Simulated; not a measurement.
# As₂Se (I4_1/amd)

Method: DFT PBE, scalar-relativistic, plane waves, PAW.

Cutoff 420 eV; k points 8×8×8 on the computed 6-atom cell (Γ-centred); Gaussian smearing, width 0.10 eV; no spin polarisation.

The structure is relaxed at this level of theory with its symmetry kept. Whether it is the stable form of this composition wasn't checked.

```yaml
crystal:
  lattice:
    - [-3.53999, 3.53999, 2.63950]
    - [3.53999, -3.53999, 2.63950]
    - [3.53999, 3.53999, -2.63950]
  atoms:
    - { symbol: As, position: [0.87500, 0.12500, 0.75000] }
    - { symbol: As, position: [0.37500, 0.12500, 0.25000] }
    - { symbol: As, position: [0.87500, 0.62500, 0.75000] }
    - { symbol: As, position: [0.87500, 0.12500, 0.25000] }
    - { symbol: Se, position: [0.50000, 0.50000, 0.00000] }
    - { symbol: Se, position: [0.25000, 0.75000, 0.50000] }
```

* Space group: I4_1/amd (No. 141)
* Volume per atom: 148.8 bohr³
* Formation energy from the elements' standard states (uncorrected): +0.080 eV/atom
* Kohn–Sham band gap: none (metal)
* Density of states at the Fermi level: 1.75 states/eV per cell
* Löwdin character within 0.5 eV of the Fermi level: As 4p 64 %, Se 4p 22 %, As 4s 9 %
* Bulk modulus: 66 GPa
* Its pressure derivative: 4.0
* Bader charges (e): As (4 in the cell) 0.20, Se (2 in the cell) -0.40

Time and hardware: 8 of the runs behind this (inputs of 2 to 6 atoms) took 9.8 s to 5.6 min of wall time each (median 1.9 min), on one thread of AMD EPYC 7571 or Intel Xeon at 2.7 GHz (where recorded). Among them: PBE fixed-volume relaxation (4 runs), 1.8 to 2.3 min each; PBE single point, 5.6 min. Each time covers all that its run computed. Some hosts were shared with other jobs. The program was a development build.
